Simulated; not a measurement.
Run this with the program through its Python package and show what comes out.

Contents of `zrnbcn.xyz`:
```text
4
Lattice="1.61401098 0.93184967 5.30240887 -1.61401098 0.93184967 5.30240887 0.0 -1.86369934 5.30240887" Properties=species:S:1:pos:R:3 pbc="T T T"
Zr   -0.00000000   -0.00000000    4.01420454
Nb    0.00000000    0.00000000   11.87916686
C    -0.00000000   -0.00000000    0.05211207
N     0.00000000    0.00000000    7.91535642
```

Script `run_kconv.py`:
```python
from dataclasses import dataclass
import csv

import dft as az


@dataclass(frozen=True)
class RunConfig:
    smearing: str = 'fermi_dirac'
    functional: str = 'pbesol'


opts = RunConfig()

cell = az.Crystal.from_extxyz('zrnbcn.xyz')

calculation = (
    cell.calculation()
    .occupations(opts.smearing, width=150 * az.meV)
    .functional(opts.functional)
    .basis(35 * az.Ry)
    .pseudopotentials('paw')
)

rows = []
for value in [0.8, 0.6, 0.5, 0.4, 0.33]:
    r = calculation.kpoints(spacing=value).run(threads=1).report
    rows.append((value, r['free_energy_ev'] / len(r['lattice']['sites']), r['n_iterations'], r['n_kpoints']))

with open('kconv.csv', 'w', newline='') as handle:
    writer = csv.writer(handle)
    writer.writerow(['spacing (1/A)', 'F/atom (eV)', 'iterations', 'k-points'])
    writer.writerows([round(v, 5) if isinstance(v, float) else v for v in row] for row in rows)

for row in rows[:-1]:
    shift = 1000 * (row[1] - rows[-1][1])
    print(f'{row[0]}: {shift:+.2f} meV/atom' + ('  (within 2 meV)' if abs(shift) < 2 else ''))
```

```console
$ python run_kconv.py
0.8: -20.97 meV/atom
0.6: +6.16 meV/atom
0.5: -4.96 meV/atom
0.4: -4.59 meV/atom
```

`kconv.csv`, as written:
```csv
spacing (1/A),F/atom (eV),iterations,k-points
0.8,-2313.53456,7,6
0.6,-2313.50743,7,13
0.5,-2313.51855,7,19
0.4,-2313.51818,7,32
0.33,-2313.51359,7,44
```

Caveats:
- Spin is left out of this run.
- The smearing is wide enough that free energy and stress hold a thermal part of the electrons.
- The structure comes from a database of computed cells and needn't be a stable or known phase.
- Shifts are counted from the finest mesh, which is itself no proven limit.
- Timing: 11 s on 1 thread of Arm Neoverse V2, on a shared host, peak memory 0.43 GiB.
